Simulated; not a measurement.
# How far is PAW off for YbO?

```
Yb O
1.0
     0.00000    2.43000    2.43000
     2.43000    0.00000    2.43000
     2.43000    2.43000    0.00000
Yb O
1 1
Direct
  0.00000 0.00000 0.00000
  0.50000 0.50000 0.50000
```

Atom numbers follow the list: Yb1, O2.

The geometry is COD entry 9008772, unchecked; take it as a test cell.

Where the f shell is localised, expect the real compound to differ from this run without U.

Spin–orbit coupling is left out, though it moves levels of the heavy atoms by tenths of an eV or more.

Levels of theory: DFT, PBE, PAW with the program's default frozen-core files, scalar-relativistic; DFT, PBE, all-electron PAW with datasets made for the crystal, scalar-relativistic; DFT, PBE, all-electron LAPW, scalar-relativistic.

For PAW: a Γ-centred 13×13×13 k mesh, Fermi–Dirac smearing of 0.05 eV, cutoff 420 eV, no spin polarisation. The crystal-made all-electron datasets (AE datasets) take a cutoff of 320 eV at this cell. LAPW targets a basis error of 0.25 meV/atom. The runs share mesh, smearing and spin set-up. Plane-wave (PAW) pressures include the program's estimate of the Pulay term.

Stress and pressure are positive in compression.

Levels count from the Fermi level.

| quantity | PAW | AE datasets | LAPW |
| --- | --- | --- | --- |
| pressure (GPa) | -2.63 | -2.61 | -2.61 |
| highest filled level at X (eV) | -0.148 | -0.148 | -0.148 |
| lowest empty level at X (eV) | 4.472 | 4.476 | 4.476 |
| highest filled level at L (eV) | -0.278 | -0.278 | -0.278 |
| lowest empty level at L (eV) | 3.068 | 3.074 | 3.073 |

PAW's pressure differs from the LAPW value by -0.02 GPa. Datasets made for the crystal and LAPW share parts of one code, so their agreement isn't an independent check.

Time and hardware: 3 timed runs behind this (inputs of 2 atoms) took 15 to 47 s of wall time each, on one thread (processor not recorded). The program was a development build.
